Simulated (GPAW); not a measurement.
Runs of GPAW 26.7.0 on ZnS (Wurtzite-2H). It takes space group P6_3mc (No. 186, hexagonal). Conventional cell: a = 3.886 Å, b = 3.886 Å, c = 6.356 Å, α = 90.00°, β = 90.00°, γ = 120.00°. Around Zn (site symmetry 3m) lie 4 S at 2.36 to 2.45 Å. S (site symmetry 3m) has 4 Zn at 2.36 to 2.45 Å as nearest neighbours. 

| task | level | potentials or basis | cell | k mesh | cutoff (eV) | smearing | response ecut | maxiter | response k mesh | response bands | kernels | grid spacing | other keys | gap on the mesh (eV) | pressure (GPa) | relaxed volume (Å³/atom) | largest force (eV/Å) |
| --- | --- | --- | --- | --- | --- | --- | --- | --- | --- | --- | --- | --- | --- | --- | --- | --- | --- |
| dielectric tensor | PBE | GPAW PAW data sets (gpaw-data 1.2.1), pw | P6_3mc, 20.78 Å³/atom | 7 × 7 × 4 | 400 | fermi-dirac 0.001 eV | 80 eV | 150 | 10 × 10 × 6 | 58 | ["RPA"] | - | - | 1.97 | - | - | - |
| single point | PBE | GPAW PAW data sets (gpaw-data 1.2.1), pw | P6_3mc, 19.6 Å³/atom | 10 × 10 × 6 | 600 | fermi-dirac 0.05 eV | - | 80 | - | - | - | - | several, not listed | 2.24 | (d) | - | 0.33 |
| relaxation of cell and atoms | MS2 | GPAW PAW data sets (gpaw-data 1.2.1), pw | relaxed | 6 × 6 × 3 | 600 | fermi-dirac 0.05 eV | - | 150 | - | - | - | - | - | 2.58 | 0.0 | 19.65 | 0.01 |
| band structure | PBEint | PAW data sets generated in the run's folder for this functional, pw | P6_3mc, 19.6 Å³/atom | 6 × 6 × 3 | 600 | fermi-dirac 0.05 eV | - | 150 | - | - | - | - | - | (c) | 0.1 | - | 0.32 |
| relaxation of cell and atoms | mBEEF | GPAW PAW data sets (gpaw-data 1.2.1), pw | relaxed | 6 × 6 × 3 | 600 | fermi-dirac 0.05 eV | - | 150 | - | - | - | - | - | 2.97 | 0.1 | 19.94 | 0.03 |
| relaxation of cell and atoms | revPBE | the program's PAW data sets (release 1.2.1) made for this functional, pw | relaxed to 20 GPa | 6 × 6 × 3 | 600 | fermi-dirac 0.05 eV | - | 150 | - | - | - | - | - | 2.94 | 20.0 | - | - |
| band structure | PBE | SG15 ONCV 1.2, pw | P6_3mc, 19.6 Å³/atom | 6 × 6 × 3 | 1100 | fermi-dirac 0.05 eV | - | 150 | - | - | - | - | - | 2.25 | (b) | - | 0.33 |
| band structure | PBE | GPAW PAW data sets (gpaw-data 1.2.1), fd | P6_3mc, 19.6 Å³/atom | 6 × 6 × 3 | - | fermi-dirac 0.05 eV | - | 150 | - | - | - | 0.16 Å | - | 2.24 | - | - | 0.33 |
| band structure | LDA | the program's PAW data sets (release 1.2.1) made for this functional, pw | P6_3mc, 19.6 Å³/atom | 6 × 6 × 3 | 600 | fermi-dirac 0.05 eV | - | 150 | - | - | - | - | - | 1.99 | (a) | - | 0.29 |
| relaxation of cell and atoms | PBEint | PAW data sets generated in the run's folder for this functional, pw | relaxed | 6 × 6 × 3 | 600 | fermi-dirac 0.05 eV | - | 150 | - | - | - | - | - | 2.16 | 0.1 | 19.58 | - |

Alike in all rows: no spin polarisation.

**Question.** Fill in the values left out.

**Answer.** (a) -4.3; (b) 2.5; (c) 2.19; (d) 2.4.

Caveats: the real-space grid changes only in steps as the cell moves (some runs); the PAW data sets were made with another functional, which shifts forces and pressure a little (some runs); the long-wavelength limit can be off by several per cent where d states take part (some runs); an odd mesh through Γ misses points on the zone boundary, where band edges often lie (some runs); the real-space grid adds noise to forces (some runs).

The runs don't all hold the same shells in valence.

Timing: 10 timed runs behind this (inputs of 4 atoms) took 74 s to 14 min of wall time each (median 3.9 min), on one thread of various Arm Neoverse and Intel Xeon processors. For example: PBEint band structure, 74 s; PBE single point, 81 s; LDA band structure, 2.4 min; revPBE cell relaxation, 3.8 min; MS2 cell relaxation, 9.3 min; mBEEF cell relaxation, 14 min. Each time covers all that its run computed. The hosts were shared with other jobs.
